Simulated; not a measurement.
A crystal relaxed with r2SCAN has space group P-3m1 (No. 164) and a = 5.110 Å, c = 5.267 Å.

```tsv
atom	site	x	y	z
K	2d	0.6667	0.3333	0.7178
Xx	1a	0.0000	0.0000	0.0000
C	2c	0.0000	0.0000	0.6197
```

The r2SCAN gap is indirect, 1.59 eV (A to L), below the direct gap of 1.61 eV at L. With HSE06 the valence top lies at A and the conduction bottom at L, 2.29 eV higher; the smallest vertical gap, at L, is 2.32 eV. The PBE gap is indirect, 1.44 eV (A to L), below the direct gap of 1.47 eV at L. Meshes: r2SCAN 6×6×6, HSE06 6×6×4, PBE 6×6×6.

Task: Which element is Xx?
A. Pt
B. Ni
C. Pd

Result: C. Xx is Pd: K2PdC2 (P-3m1) from a database structure. K has 6 C at 3.00–3.44 Å; Pd has 2 C at 2.00 Å; C has 1 C at 1.26 Å and 1 Pd at 2.00 Å and 6 K at 3.00–3.44 Å.

Calculated for a static, non-magnetic cell.

Spin-orbit coupling is left out.

The meshes of the hybrids are coarse, so their gaps aren't converged to the digits shown.

Time and hardware: 7 timed runs behind this (inputs of 5 atoms) took 2 to 90 s of wall time each (median 4.8 s), on 4 threads of Arm Neoverse V2. The hosts were shared, and the program was a development build.
